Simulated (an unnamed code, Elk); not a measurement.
# Deep levels in Zr

```xyz
1
Lattice="-1.7908 1.7908 1.7908 1.7908 -1.7908 1.7908 1.7908 1.7908 -1.7908" Properties=species:S:1:pos:R:3 pbc="T T T"
Zr    0.0000    0.0000    0.0000
```

The cell is the one relaxed in the Materials Project (mp-41), not relaxed further here; entries there can be hypothetical.

Method: DFT, PBE, all-electron APW+lo, Dirac cores, scalar-relativistic bands (Elk 11.2.3 with local patches).

Sampling and basis: a Γ-centred 13×13×13 k mesh, Fermi–Dirac smearing of 0.0544 eV, R·Kmax = 8 on the mean sphere radius, lmax = 10, no spin polarisation; the unnamed code's LAPW agrees with Elk's plain run of this crystal in finding no gap (where the two part, Elk's levels and gaps are left out).

Levels are Kohn–Sham eigenvalues in eV below the Fermi level. Cores are solved by the Dirac equation on point nuclei, without Breit or QED terms; the bands are scalar-relativistic. These are initial-state values: measured binding energies are usually larger (except deep s levels of the heaviest atoms), while splittings and shifts carry over better.

Zr (sphere radius 2.60 bohr, 37.99 e inside): 1s 17811.3, 2s 2462.2, 2p1/2 2253.3, 2p3/2 2167.4, 3s 398.35, 3p1/2 320.60, 3p3/2 306.93, 3d3/2 169.89, 3d5/2 167.39

(1) What are the spin–orbit splittings of the core shells of Zr?

Shifts from these values (positive: deeper below the Fermi level) under changes of the run:

```
               change  Zr 1s (eV)  Zr 3d5/2 (eV)
volume scaled by 0.96       -0.14          -0.14
volume scaled by 0.98       -0.07          -0.07
```

Answers

(1) 2p 85.9 eV, 3p 13.7 eV, 3d 2.5 eV.

Wall times: unnamed code, 8.7 s, on one thread of Arm Neoverse N1 or Arm Neoverse V1 (where recorded). The times give a sense of scale. Some hosts were shared, and the unnamed code was a development build.
